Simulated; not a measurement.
Input and command of a calculation (plane waves; scalar-relativistic PAW potentials unless the input names others):

```yaml
crystal:
  lattice:
    - [-2.0656598064, 2.0656598064, 7.0153716184]
    - [2.0656598064, -2.0656598064, 7.0153716184]
    - [2.0656598064, 2.0656598064, -7.0153716184]
  atoms:
    - { symbol: Rb, position: [0.6500714959, 0.6500714959, 0.0] }
    - { symbol: Rb, position: [0.3499285041, 0.3499285041, 0.0] }
    - { symbol: Mg, position: [0.0, 0.0, 0.0] }
    - { symbol: F, position: [0.0, 0.5, 0.5] }
    - { symbol: F, position: [0.5, 0.0, 0.5] }
    - { symbol: F, position: [0.8554035779, 0.8554035779, 0.0] }
    - { symbol: F, position: [0.1445964221, 0.1445964221, 0.0] }
basis:
  ecutwfc: 420
kpoints:
  mp_grid: { grid: [8, 8, 8] }
hamiltonian:
  xc: pbe
scf:
  occupations: { method: gaussian, width: 0.05 }
  NELM: 60
  max_iter: 80
output:
  forces: true
  eigenvalues: true
  stress: true
```

```bash
dft run input.yaml --threads 2 --pin off --max-ram 5120MiB --backend cpu --events-out ev --progress --plain --runs-dir out
```

Q: What will the program do with this input?

A: The program refuses it, because of a keyword of another program (scf.NELM: not typed → 60). Without that key it is accepted.

Abridged log:
```
Error: YAML parse error: error: line 22 column 3: unknown field `NELM`, expected one of max_iter, algorithm, n_extra_bands, self_checks, convergence, lower_state_search, omitted_lower_state_checks, lower_solution_reach, mixing, occupations, eigensolver, initial_density, exx
  --> <input>:22:3
   |
20 | scf:
21 |   occupations: { method: gaussian, width: 0.05 }
22 |   NELM: 60
   |   ^ unknown field `NELM`, expected one of max_iter, algorithm, n_extra_bands, self_checks, convergence, lower_state_search, omitted_lower_state_checks, lower_solution_reach, mixing, occupations, eigensolver, initial_density, exx
23 |   max_iter: 80
24 | output:
   |
```